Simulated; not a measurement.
**Sensitivity of the gradients in LiPH2O4 to the input**

Cell: a Materials Project structure (computed, not necessarily an observed phase), taken as it stands.

Space group Pna2_1 (No. 33); a = 6.3938, b = 7.7020, c = 6.9261 Å.

| site | Wyckoff | site symmetry | x | y | z |
| --- | --- | --- | --- | --- | --- |
| Li | 4a | 1 | 0.0131 | 0.2728 | 0.5045 |
| H5 | 4a | 1 | 0.0377 | 0.8600 | 0.3910 |
| H9 | 4a | 1 | 0.9884 | 0.3877 | 0.0646 |
| P | 4a | 1 | 0.1987 | 0.9289 | 0.6781 |
| O17 | 4a | 1 | 0.7273 | 0.6844 | 0.8544 |
| O18 | 4a | 1 | 0.0769 | 0.4918 | 0.0991 |
| O19 | 4a | 1 | 0.9313 | 0.9074 | 0.2009 |
| O25 | 4a | 1 | 0.6059 | 0.6938 | 0.5129 |

One atom of each set is listed.

Reference run. Method: Kohn–Sham DFT, PBE, plane waves and PAW, scalar-relativistic, 420 eV cutoff, Γ-centred 3×3×3 k-points, Fermi–Dirac smearing 0.02 eV.

Task: The input is changed as follows: `hamiltonian.xc`: pbe → lda. What happens to V_zz (10²¹ V/m²) and η?

Result: 

```
site  V_zz reference  η reference  V_zz changed  η changed
  Li           0.084         0.32         0.083       0.31
  H5            1.96         0.16          2.05       0.15
  H9            2.65         0.12          2.72       0.11
   P           -4.40         0.76         -4.34       0.76
 O17            8.60         0.18          8.27       0.19
 O18          -11.40         0.97        -10.88       0.98
 O19            8.79         0.36          8.48       0.37
 O25           11.23         0.90         10.76       0.89
```

The largest change of V_zz is on O18, from -11.40 to -10.88. In per cent, |V_zz| changes by +3 to +4 on H, -1 on P, -5 to -4 on O (all sites that start above 0.5). At these positions the changed run has forces up to 0.6 eV/Å, so its atoms aren't at their own equilibrium. Its pressure is -5 GPa, against 0 GPa in the reference run. SCF iterations: 8 and 9.

On the reference run: With these PAW files V_zz is typically within 2 to 3 % of all-electron values, but misses above 10 % occur on Li.

Timing: of two timed runs behind this (inputs of 32 atoms), the shorter took 50 s of wall time and the longer 55 s, on one thread of Arm Neoverse V1. Launch command: `dft run input.yaml --threads 1 --pin off --max-ram 2560MiB --backend cpu --events-out ev --progress --plain --runs-dir out`. The hosts were shared with other jobs. The program was a development build.
